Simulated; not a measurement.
# Band structure of TiPd₃

```yaml
crystal:
  lattice:
    - [3.82000, 0.00000, 0.00000]
    - [0.00000, 3.82000, 0.00000]
    - [0.00000, 0.00000, 3.82000]
  atoms:
    - { symbol: Ti, position: [0.00000, 0.00000, 0.00000] }
    - { symbol: Pd, position: [0.00000, 0.50000, 0.50000] }
    - { symbol: Pd, position: [0.50000, 0.00000, 0.50000] }
    - { symbol: Pd, position: [0.50000, 0.50000, 0.00000] }
```

Atoms are numbered in the order listed.

The cell comes from COD entry 1522883, which wasn't checked; take it as a given geometry.

Spin polarisation is left out, and whether a magnetic state lies lower isn't shown here.

These are results of an electronic-structure code, DFT, PBE, all-electron LAPW, scalar-relativistic, not measurements.

Sampling and basis: a Γ-centred 11×11×11 k mesh, Fermi–Dirac smearing of 0.05 eV, basis error target 1 meV/atom, no spin polarisation.

Points in fractions of the reciprocal vectors of this cell: Γ (0, 0, 0), X (0, 0.5, 0), M (0.5, 0.5, 0), R (0.5, 0.5, 0.5). The path joins them by straight lines in the order Γ–X–M–Γ–R–X–R–M; legs that retrace an earlier one aren't tabulated. Energies are in eV from the Fermi level.

**Question.** Metal or insulator at this level of theory?

**Answer.** No gap opens: metallic or semimetallic.

**Question.** Tabulate bands 46 to 51, counted from the lowest band of the run, along the path.

**Answer.** 
```
k (1/Å)  point  band 46  band 47  band 48  band 49  band 50  band 51
   0.00      Γ    -0.64    -0.64     1.21     1.21     1.87     1.87
   0.21           -1.11    -0.64     0.90     1.11     1.24     1.24
   0.41           -1.65    -0.64    -0.35     0.58     0.58     0.88
   0.62           -1.88    -1.75    -0.63     0.06     0.06     0.67
   0.82      X    -2.59    -1.73    -0.63    -0.17    -0.17     0.58
   1.03           -2.14    -1.92    -0.99     0.00     0.07     0.54
   1.23           -2.38    -1.81    -1.60     0.14     0.46     0.59
   1.44           -2.60    -2.15    -1.96     0.19     0.44     0.47
   1.64      M    -2.55    -2.38    -2.29     0.21     0.21     0.49
   1.94           -2.71    -1.95    -1.61     0.34     0.48     0.50
   2.23           -1.95    -1.28    -0.88     0.43     0.61     0.66
   2.52           -1.31    -0.80     0.47     0.93     0.96     1.13
   2.81      Γ    -0.64    -0.64     1.21     1.21     1.87     1.87
   3.16           -1.64    -0.81     0.12     0.85     0.85     1.23
   3.52           -2.45    -1.18    -0.93     0.22     0.22     0.96
   3.88           -2.08    -1.01    -0.89     0.26     0.26     0.92
   4.23      R    -1.04    -0.03    -0.03    -0.03     0.01     1.00
   4.52           -1.36    -1.10    -0.91     0.27     0.53     0.88
   4.81           -2.47    -1.61    -1.21     0.40     0.48     0.66
   5.10           -2.14    -1.93    -1.09     0.06     0.24     0.52
   5.40      X    -2.59    -1.73    -0.63    -0.17    -0.17     0.58
   6.56      R    -1.04    -0.03    -0.03    -0.03     0.01     1.00
   6.76           -1.18    -0.90    -0.66     0.42     0.42     0.96
   6.97           -2.10    -1.56    -1.54     0.53     0.53     0.99
   7.18           -2.65    -2.11    -2.05     0.31     0.31     0.64
   7.38      M    -2.55    -2.38    -2.29     0.21     0.21     0.49
```

The run behind this (4 atoms in its input) needed 48 s of wall time on one thread (processor not recorded). Command: `dft run input.yaml --threads 1 --pin off --max-ram 3072MiB --backend cpu --events-out ev --progress --plain --runs-dir out`. The program was a development build.
